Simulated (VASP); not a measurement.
A run of VASP 6.6.1 is set up as follows.

File INCAR:

```
  PREC = Accurate
  ENCUT = 600
  EDIFF = 1E-6
  ISMEAR = 0
  SIGMA = 0.02
  LREAL = False
  LASPH = True
  NELM = 100
  ALGO = Normal
  ISIF = 3
  LWAVE = False
  LCHARG = False
  GGA = CA
  IBRION = 2
  NSW = 70
  EDIFFG = -0.005
```

The input KPOINTS:

```
regular mesh
0
Gamma
  9 9 4
```

The input POSCAR:

```
GaP
1.0
    3.8811119898      0.0000000000      0.0000000000
   -1.9405559949      3.3611415781      0.0000000000
    0.0000000000      0.0000000000      6.3936801243
Ga P
2 2
Direct
    0.6666666667      0.3333333333      0.4999502994
    0.3333333333      0.6666666667     -0.0000497006
    0.6666666667      0.3333333333      0.8740497006
    0.3333333333      0.6666666667      0.3740497006
```

Potentials or basis: VASP PAW LDA potentials, release 64 (Ga_d, P).

Command:

```sh
$ cat potpaw_LDA.64/Ga_d/POTCAR potpaw_LDA.64/P/POTCAR > POTCAR
$ mpirun -np 1 vasp_std > vasp.out
```

Task: Estimate the space group after relaxing (to 0.05 Å).

Result: P6_3mc (No. 186).

Task: Estimate the band gap on the k mesh.

Result: 1.30 eV, direct.

Step by step:
```tsv
step	energy change (eV)	largest force (eV/Å)	pressure (GPa)	volume (Å³)
1	0.0000	0.0096	-4.97	83.41
2	-0.0553	0.0368	3.20	75.83
3	-0.0802	0.0183	-0.02	78.44
4	-0.0802	0.0192	0.06	78.34
5	-0.0803	0.0031	-0.10	78.42
6	-0.0803	0.0070	-0.04	78.41
7	-0.0803	0.0036	-0.02	78.41
8	-0.0803	0.0028	-0.03	78.42
9	-0.0803	0.0028	0.01	78.40
```

Caveat: an odd mesh through Γ misses points on the zone boundary, where band edges often lie.

Run time: the LDA cell relaxation behind this (4 atoms in its input) took 4.1 min of wall time on one MPI rank of Intel Xeon Platinum 8259CL (Skylake/Cascade Lake). The host was shared with other jobs.
